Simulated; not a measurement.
Compressing Ir$_{3}$Os: a fit and a missing row

Ir$_{3}$Os, Pm-3m, a = 3.865 Å. The structure is a Materials Project entry; whether it is the stable form wasn't checked. The program: PBE, PAW, 420 eV, Γ-centred 12×12×12 mesh on 4 atoms, Gaussian smearing 0.10 eV; no spin polarisation. Symmetry fixes shape and atoms, so the cell is only scaled; pressure is positive in compression.

```
V (Å³/atom) P (GPa)
     12.700        ?
     13.133    42.92
     13.566    25.98
     13.999    11.82
     14.432    -0.02
     14.865    -9.90
     15.298   -18.12
     15.875   -26.96
```

**Question.** Take V0 = 14.432 Å³/atom, count pressures from its P0 = -0.02 GPa, fit the third-order Birch–Murnaghan form to the other rows, and predict the missing pressure.

**Answer.** With the Eulerian strain f = ½[(V0/V)^(2/3) − 1] and y = (P − P0)/[3f(1 + 2f)^(5/2)], the form is the line y = B0 + 1.5 B0 (B0′ − 4) f. Rows (f, y): 0.03245, 376.9; 0.02106, 371.2; 0.01026, 365.6; -0.00976, 354.5; -0.01905, 349.0; -0.03078, 342.0. Means f = 0.0006967, y = 359.87; Σ(Δf)² = 0.003004, ΣΔfΔy = 1.660; the slope is their ratio. y = 359.5 + 552.4 f GPa, so B0 = 359.5 GPa and B0′ = 4 + 2 × (552.4)/(3 × 359.5) = 5.02. At V = 12.700, f = 0.04448, y = 384.07 and P = 63.40 GPa. The run gave 63.17 GPa, so the fit is 0.23 GPa too high, a small miss on the scale of the series.

Spin–orbit coupling is left out, which can shift energies with elements as heavy as these.

Wall-clock times with 4 atoms in the input, where recorded: PBE single point (7 runs), 4.8 to 6 s each; PBE cell relaxation, 34 s. They ran on one thread (processor not recorded). The times give a sense of scale, and aren't a controlled comparison. The program was a development build.
